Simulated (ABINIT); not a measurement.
Runs of ABINIT 10.8.3 (patched build) on TiSi. The structure is orthorhombic, space group Cmmm (No. 65). The conventional cell has a = 3.632 Å, b = 4.235 Å, c = 3.804 Å, α = 90.00°, β = 90.00°, γ = 90.00°. Around Ti (site symmetry mmm) lie 8 Si at 2.63 to 2.85 Å and 4 Ti at 2.79 Å. Si (site symmetry mmm) has 8 Ti at 2.63 to 2.85 Å and 4 Si at 2.79 Å as nearest neighbours. The cell comes from a database or a generator and needn't be the stable form of this composition.

| level | gap on the mesh (eV) | pressure (GPa) | relaxed volume (Å³/atom) |
| --- | --- | --- | --- |
| PBE | none | 0.0 | 14.65 |
| PBE+D2 | none | 0.0 | 14.39 |
| PBE+D3(BJ) | none | 0.0 | (a) |
| PBE+D3 | none | 0.0 | 14.05 |

Alike in all rows: task relaxation of cell and atoms; potentials or basis JTH PAW PBE v2.0; no spin polarisation; cell relaxed; k mesh 10 × 10 × 7; cutoff (eV) 408; smearing fermi-dirac 0.05 eV.

**Question.** Fill in the values left out.

**Answer.** (a) 13.92.

Caveats: pairwise dispersion overbinds metals, which lowers pressure and volume (some runs).

A gap of «none» marks a metal or a gap under the smearing width.

Wall time of the runs with 2 atoms in the input: PBE cell relaxation, 3.3 min; PBE+D2 cell relaxation, 3.5 min; PBE+D3 cell relaxation, 4.3 min; PBE+D3(BJ) cell relaxation, 4.6 min. They ran on one thread of Arm Neoverse V1. Launch command: `abinit run.abi > log 2>&1`. This isn't a like-for-like benchmark. The hosts were shared, so the times are rough.
